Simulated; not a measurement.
## K: how the axes shrink under pressure

K, P6_3/mmc, a = 4.658 Å, c = 15.148 Å. This isn't the element's structure at ambient conditions. The program: PBEsol, PAW, 420 eV, Γ-centred 12×12×4 mesh on 4 atoms, Gaussian smearing 0.10 eV; no spin polarisation. Cell and atoms are relaxed at each pressure, and no other structure is tried, so the rows at high pressure may lie past a change of phase. y = 100 ln(c/c0) with c0 = 15.1478 Å, so nearly a change in per cent. The pressures are the targets, met within 0.04 GPa.

| P (GPa) | y | 100 ln(a/a0) |
| --- | --- | --- |
| 0.0 | 0.00 | 0.00 |
| 3.0 | ? | ? |
| 8.0 | -21.83 | -21.68 |
| 15.0 | -28.31 | -29.98 |
| 30.0 | -39.29 | -41.11 |
| 60.0 | -57.27 | -56.81 |

Question: Fit y = c1 P + c2 P² to the other rows, give the linear compressibility along c, and predict the missing y.

Answer: Least squares on the rows shown. y = −2.0055 P + 0.017783 P². The linear compressibility along c is −c1/100 = 20.05 per TPa, against 21.23 along a from the same fit to the last column (its missing entry is -12.93): the crystal is about as stiff along both at low pressure. The runs next to zero pressure give 43.96 and 43.63, so a parabola over the whole range misstates the start. With a term in P³ added, the coefficient of P becomes -3.093, 54 % more, which shows how far this figure hangs on the form. At P = 3.0 the fit asked for gives -5.86. The run gave -13.03, so the fit is 7.17 too high, within twice the rms miss on the fitted rows (4.40): the form describes this series only roughly. The parabola turns at P = 56.4, between the two outer rows, which can neither show nor exclude a turn there.

The mesh isn't the same in all rows (12×12×4, 18×18×4).

Cost: 6 runs of about 5.4 core-minutes in all, on Arm Neoverse V2 (shared hosts).